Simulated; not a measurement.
# BaHBrO, one structure, two calculations

Cell: a computed structure from the Materials Project (it need not be an observed phase), atoms as given.

Space group Pnma (No. 62); a = 7.6233, b = 4.4105, c = 10.5088 Å.

```csv
site,Wyckoff,site symmetry,x,y,z
Ba,4c,.m.,0.1974,0.2500,0.9079
H,4c,.m.,0.2619,0.2500,0.5983
Br,4c,.m.,0.0357,0.7500,0.6770
O,4c,.m.,0.3600,0.2500,0.5400
```

One atom of each set is listed.

First run. Computed with an electronic-structure code: DFT, PBE, plane waves and PAW, scalar-relativistic, 420 eV cutoff, Γ-centred 3×5×2 k-points, Fermi–Dirac smearing 0.02 eV.

```
site  V_zz (10²¹ V/m²)     η
  Ba             10.20  0.65
   H              4.55  0.01
  Br             -3.30  0.78
   O             12.94  0.05
```

Second run. The same atoms and settings, except that spin–orbit coupling is included (fully relativistic PAW files).

Q: Given the first result, estimate the second.

A: 

```json
{"site": "Ba", "V_zz": "10.24", "η": "0.65", "change of V_zz": "+0.04"}
{"site": "H", "V_zz": "4.55", "η": "0.01", "change of V_zz": "0.00"}
{"site": "Br", "V_zz": "-3.30", "η": "0.77", "change of V_zz": "0.00"}
{"site": "O", "V_zz": "12.94", "η": "0.05", "change of V_zz": "0.00"}
```

The largest change of V_zz is on Ba, from 10.20 to 10.24.

The largest force is 0.4 eV/Å, so the atoms aren't at the calculated equilibrium and relaxing them would move these values.

Of two timed runs behind this (inputs of 16 atoms), the shorter took 24 s of wall time and the longer 3.8 min, on one thread of Arm Neoverse V2. Launch command: `dft run input.yaml --threads 1 --pin off --max-ram 2560MiB --backend cpu --events-out ev --progress --plain --runs-dir out`. The hosts were shared, so the times are rough. The program was a development build.
